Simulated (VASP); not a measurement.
# SnS in VASP: further runs, part 3 of 3

VASP 6.6.1. The steps go on from the part before.

### 4 Single point, LDA

File INCAR:

```
PREC     = Accurate       # precision mode
ENCUT    = 520            # plane-wave cutoff, eV
EDIFF    = 1E-6           # SCF threshold, eV
ISMEAR   = 0              # smearing method
SIGMA    = 0.03           # smearing width, eV
LREAL    = F              # projectors in reciprocal space
LASPH    = T              # aspherical terms in the spheres
NELM     = 80             # most SCF steps
ALGO     = Normal         # electronic algorithm
ISIF     = 2              # what is computed and relaxed
LWAVE    = F              # write WAVECAR
LCHARG   = F              # write CHGCAR
LDIPOL   = T            
IDIPOL   = 3            
DIPOL    = 0.5 0.5 0.500
LVHAR    = T            
LVACPOTAV= T            
ICORELEVEL= 1            
KPAR     = 4
```

File KPOINTS:

```
Automatic mesh
0
Gamma
  7 7 1
```

File POSCAR:

```
SnS                                     
1.0
    3.9532880000      0.0000000000      0.0000000000
    0.0000000000      4.1858960000      0.0000000000
    0.0000000000      0.0000000000     28.8763688100
  Sn              S             
     6     6
Direct
     0.7500000000000000    0.9006076505245945    0.2609313746727146
     0.2500000000000000    0.3942666764731351    0.3597154203085079
     0.7500000000000000    0.6071376334195775    0.4496948215729510
     0.2500000000000000    0.1071376334195774    0.5503051784270488
     0.7500000000000000    0.8942666764731351    0.6402845796914922
     0.2500000000000000    0.4006076505245947    0.7390686253272855
     0.2500000000000000    0.4686382891313974    0.2707013576470982
     0.7500000000000000    0.9696709032177018    0.3494620368810326
     0.2500000000000000    0.0237608472335900    0.4605501863105222
     0.7500000000000000    0.5237608472335900    0.5394498136894778
     0.2500000000000000    0.4696709032177019    0.6505379631189673
     0.7500000000000000    0.9686382891313975    0.7292986423529020
```

Potentials or basis: VASP PAW LDA potentials, release 64 (Sn_d, S).

Started as:

```console
cat potpaw_LDA.64/Sn_d/POTCAR potpaw_LDA.64/S/POTCAR > POTCAR
mpirun -np 4 vasp_std > vasp.out
```

OUTCAR:

```text
PREC = Accurate
   ENCUT = 520
   EDIFF = 1E-6
   ISMEAR = 0
   LREAL = F
   LASPH = T
   NELM = 80
   ISIF = 2

 ion  position               nearest neighbor table
   1  0.750  0.901  0.261-   8 2.57   7 2.69   7 2.69   7 3.10   7 3.10
   2  0.250  0.394  0.360-   7 2.59   8 2.67   8 2.67   8 3.13   8 3.13   3 3.38   3 3.38
   3  0.750  0.607  0.450-  10 2.62   9 2.65   9 2.65   9 3.16   9 3.16   8 3.27   2 3.38   2 3.38

   4  0.250  0.107  0.550-   9 2.62  10 2.65  10 2.65  10 3.16  10 3.16  11 3.27   5 3.38   5 3.38

   5  0.750  0.894  0.640-  12 2.59  11 2.67  11 2.67  11 3.13  11 3.13   4 3.38   4 3.38
   6  0.250  0.401  0.739-  11 2.57  12 2.69  12 2.69  12 3.10  12 3.10
   7  0.250  0.469  0.271-   2 2.59   1 2.69   1 2.69   1 3.10   1 3.10
   8  0.750  0.970  0.349-   1 2.57   2 2.67   2 2.67   2 3.13   2 3.13   3 3.27
   9  0.250  0.024  0.461-   4 2.62   3 2.65   3 2.65   3 3.16   3 3.16
  10  0.750  0.524  0.539-   3 2.62   4 2.65   4 2.65   4 3.16   4 3.16
  11  0.250  0.470  0.651-   6 2.57   5 2.67   5 2.67   5 3.13   5 3.13   4 3.27
  12  0.750  0.969  0.729-   5 2.59   6 2.69   6 2.69   6 3.10   6 3.10

  LATTYP: Found a simple orthorhombic cell.
 ALAT       =     3.9532880000
 B/A-ratio  =     1.0588391233
 C/A-ratio  =     7.3043929028

  Lattice vectors:

 A1 = (   3.9532880000,   0.0000000000,   0.0000000000)
 A2 = (   0.0000000000,   4.1858960000,   0.0000000000)
 A3 = (   0.0000000000,   0.0000000000,  28.8763688100)

Analysis of symmetry for initial positions (statically):
=====================================================================
 Subroutine PRICEL returns:
 Original cell was already a primitive cell.

 Routine SETGRP: Setting up the symmetry group for a
 simple orthorhombic supercell.

 Subroutine GETGRP returns: Found  4 space group operations
 (whereof  1 operations were pure point group operations)
[... 188 lines left out ...]
   3-  1s -28833.8919  2s  -4352.8377  2p  -3913.2306  3s   -834.4107  3p   -690.1632
       3d   -466.6180  4s   -126.4995  4p    -82.6939
   4-  1s -28833.8919  2s  -4352.8377  2p  -3913.2306  3s   -834.4107  3p   -690.1632
       3d   -466.6180  4s   -126.4995  4p    -82.6939
   5-  1s -28833.8707  2s  -4352.8171  2p  -3913.2099  3s   -834.3906  3p   -690.1431
       3d   -466.5979  4s   -126.4806  4p    -82.6751
   6-  1s -28833.8651  2s  -4352.8113  2p  -3913.2046  3s   -834.3789  3p   -690.1315
       3d   -466.5869  4s   -126.4599  4p    -82.6533
   7-  1s  -2384.5945  2s   -202.2025  2p   -148.0781
   8-  1s  -2384.7473  2s   -202.3578  2p   -148.2330
   9-  1s  -2384.7161  2s   -202.3241  2p   -148.1997
  10-  1s  -2384.7161  2s   -202.3241  2p   -148.1997
  11-  1s  -2384.7473  2s   -202.3578  2p   -148.2330
  12-  1s  -2384.5945  2s   -202.2025  2p   -148.0781

 E-fermi :   2.1362     XC(G=0):  -6.4306

 val. band max:        1.9876863526   @ k =   0.0000   0.4286   0.0000
 cond. band min:       2.7665864853   @ k =   0.0000   0.0000   0.0000
 fundamental gap:      0.7789001327
 Fermi energy:         2.1362180120

 k-point     1 :       0.0000    0.0000    0.0000
  band No.  band energies     occupation
      1     -19.3529      2.00000
      2     -19.3337      2.00000
      3     -19.3236      2.00000
      4     -19.3184      2.00000
      5     -19.3149      2.00000
      6     -19.3105      2.00000
[... 1189 lines left out ...]
     71       6.5882      0.00000
     72       6.6390      0.00000

------------------------ aborting loop because EDIFF is reached ----------------------------------------

  FORCE on cell =-STRESS in cart. coord.  units (eV):
  Direction    XX          YY          ZZ          XY          YZ          ZX
  --------------------------------------------------------------------------------------
  -------------------------------------------------------------------------------------
  Total       -0.2932426     -0.7508623     -0.3320854      0.0000000      0.0000000      0.0000000
  in kB       -0.9832141     -2.5175692     -1.1134505      0.0000000      0.0000000      0.0000000
  external PRESSURE =      -1.5380780 kB  Pullay stress =       0.0000000 kB

 VOLUME and BASIS-vectors are now :
 -----------------------------------------------------------------------------
  energy-cutoff  :      520.00
  volume of cell :      477.85
      direct lattice vectors                 reciprocal lattice vectors
     3.953288000  0.000000000  0.000000000     0.252953997  0.000000000  0.000000000
     0.000000000  4.185896000  0.000000000     0.000000000  0.238897479  0.000000000
     0.000000000  0.000000000 28.876368810     0.000000000  0.000000000  0.034630393

 POSITION                                       TOTAL-FORCE (eV/Angst)
 -----------------------------------------------------------------------------------
      2.96497      3.76985      7.53475         0.000000     -0.000953      0.006861
      0.98832      1.65036     10.38728        -0.000000     -0.001843     -0.004368
      2.96497      2.54141     12.98555         0.000000     -0.014634      0.000095
      0.98832      0.44847     15.89082        -0.000000     -0.014634     -0.000095
      2.96497      3.74331     18.48909         0.000000     -0.001843      0.004368
      0.98832      1.67690     21.34162         0.000000     -0.000953     -0.006861
      0.98832      1.96167      7.81687         0.000000      0.015854      0.006589
      2.96497      4.05894     10.09119         0.000000      0.009768      0.008697
      0.98832      0.09946     13.29902         0.000000     -0.008192     -0.003546
      2.96497      2.19241     15.57735         0.000000     -0.008192      0.003546
      0.98832      1.96599     18.78517         0.000000      0.009768     -0.008697
      2.96497      4.05462     21.05950         0.000000      0.015854     -0.006589
 -----------------------------------------------------------------------------------
    total drift:                                0.000000     -0.000352      0.000000

  FREE ENERGIE OF THE ION-ELECTRON SYSTEM (eV)
  ---------------------------------------------------
  free  energy   TOTEN  =       -60.2115991195 eV

  energy  without entropy=      -60.2115991195  energy(sigma->0) =      -60.21159912

 vacuum level on the upper side and lower side of the slab         6.451         6.451
```

stdout:

```text
POSCAR found type information on POSCAR SnS
 POSCAR found :  2 types and      12 ions
 scaLAPACK will be used
 LDA part: xc-table for (Slater(with rela. corr.)+CA(PZ))
 , standard interpolation
 POSCAR, INCAR and KPOINTS ok, starting setup
 FFT: planning ... GRIDC
 FFT: planning ... GRID_SOFT
 FFT: planning ... GRID
 WAVECAR not read
 entering main loop
 -----------------------------------------------------------------------------
|                                                                             |
|           W    W    AA    RRRRR   N    N  II  N    N   GGGG   !!!           |
|           W    W   A  A   R    R  NN   N  II  NN   N  G    G  !!!           |
|           W    W  A    A  R    R  N N  N  II  N N  N  G       !!!           |
|           W WW W  AAAAAA  RRRRR   N  N N  II  N  N N  G  GGG   !            |
|           WW  WW  A    A  R   R   N   NN  II  N   NN  G    G                |
|           W    W  A    A  R    R  N    N  II  N    N   GGGG   !!!           |
|                                                                             |
|     Did not find any points to average over, which means that no vacuum     |
|     field-free region was found. Please increase the size of  your cell     |
|     in the dimension of the dipole correction to obtain accurate            |
|     workfunction values.                                                    |
|                                                                             |
 -----------------------------------------------------------------------------
```

Wall time 3.2 min (4 MPI ranks of Intel Xeon 6975P-C (Granite Rapids), shared host); peak memory 0.61 GiB.

Results:

```yaml
Free_energy: -60.2116 eV
Largest_force: 0.017 eV/Å
Band_gap_on_the_k_mesh: 0.78 eV, indirect (least direct gap 1.02 eV)
Ionisation_potential_of_the_upper_face: 4.46 eV
```

Forces on the atoms (eV/Å):
```
Sn   0.000 -0.001  0.007
Sn   0.000 -0.002 -0.004
Sn   0.000 -0.015  0.000
Sn   0.000 -0.015  0.000
Sn   0.000 -0.002  0.004
Sn   0.000 -0.001 -0.007
S    0.000  0.016  0.007
S    0.000  0.010  0.009
S    0.000 -0.008 -0.004
S    0.000 -0.008  0.004
S    0.000  0.010 -0.009
S    0.000  0.016 -0.007
```

Core levels (eV, on the scale of the bands):
```tsv
atom	levels
1 Sn	1s -28833.9, 2s -4352.8, 2p -3913.2, 3s -834.4, 3p -690.1, 3d -466.6, 4s -126.5, 4p -82.7
2 Sn	1s -28833.9, 2s -4352.8, 2p -3913.2, 3s -834.4, 3p -690.1, 3d -466.6, 4s -126.5, 4p -82.7
3 Sn	1s -28833.9, 2s -4352.8, 2p -3913.2, 3s -834.4, 3p -690.2, 3d -466.6, 4s -126.5, 4p -82.7
4 Sn	1s -28833.9, 2s -4352.8, 2p -3913.2, 3s -834.4, 3p -690.2, 3d -466.6, 4s -126.5, 4p -82.7
5 Sn	1s -28833.9, 2s -4352.8, 2p -3913.2, 3s -834.4, 3p -690.1, 3d -466.6, 4s -126.5, 4p -82.7
6 Sn	1s -28833.9, 2s -4352.8, 2p -3913.2, 3s -834.4, 3p -690.1, 3d -466.6, 4s -126.5, 4p -82.7
```

Caveat: spin-orbit coupling is left out, which moves the levels of the heavy elements.
